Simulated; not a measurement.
SrC2: the effect of functional

The system is SrC2.

```
CELL_PARAMETERS angstrom
-2.04334 2.04334 3.36029
2.04334 -2.04334 3.36029
2.04334 2.04334 -3.36029
ATOMIC_POSITIONS crystal
Sr 0.00000 0.00000 0.00000
C 0.58800 0.58800 0.00000
C 0.41200 0.41200 0.00000
```

The cell isn't the ideal one: volume scaled by 0.98.

Alike in all runs:

* Program: an electronic-structure code
* Task: single point
* Potentials or basis: built-in PAW
* k mesh: 9 × 9 × 9
* Occupations: fermi-dirac, width 0.05 eV
* Spin: no spin polarisation

Q: One run gave: gap on the mesh 1.79 eV; pressure 4.3 GPa; largest force 6.85 eV/Å. Which functional did it use?
A. r2SCAN
B. PBEsol
C. LDA

A: C.

| functional | cutoff | gap on the mesh (eV) | pressure (GPa) | largest force (eV/Å) |
| --- | --- | --- | --- | --- |
| LDA | 420 eV (not typed: the program's choice for these potentials) | 1.79 | 4.3 | 6.85 |
| PBEsol | 420 eV (not typed: the program's choice for these potentials) | 1.82 | 7.0 | 7.47 |
| r2SCAN | 500 eV (not typed: the program's choice for these potentials) | 2.28 | 8.0 | 6.79 |

Caveats: odd divisions of the mesh miss points on the zone boundary, where band edges often lie, so the gap on the mesh can be too wide; the PAW data sets come from PBE, with cores solved anew for the run's functional, which leaves a small shift of forces and pressure; forces of over 1 eV/Å show positions far from the minimum, so gaps and moduli don't describe the material at rest.

A k mesh can miss the band edges.

Wall times with 3 atoms in the input: LDA single point, 2.3 s; PBEsol single point, 2.4 s; r2SCAN single point, 5.4 s. They ran on 2 threads of Arm Neoverse V1. Launch command: `dft run input.yaml --threads 2 --pin off --max-ram 5632MiB --backend cpu --events-out ev --progress --plain --runs-dir out`. This isn't a like-for-like benchmark. The hosts were shared, so the times are rough. The program was a development build.
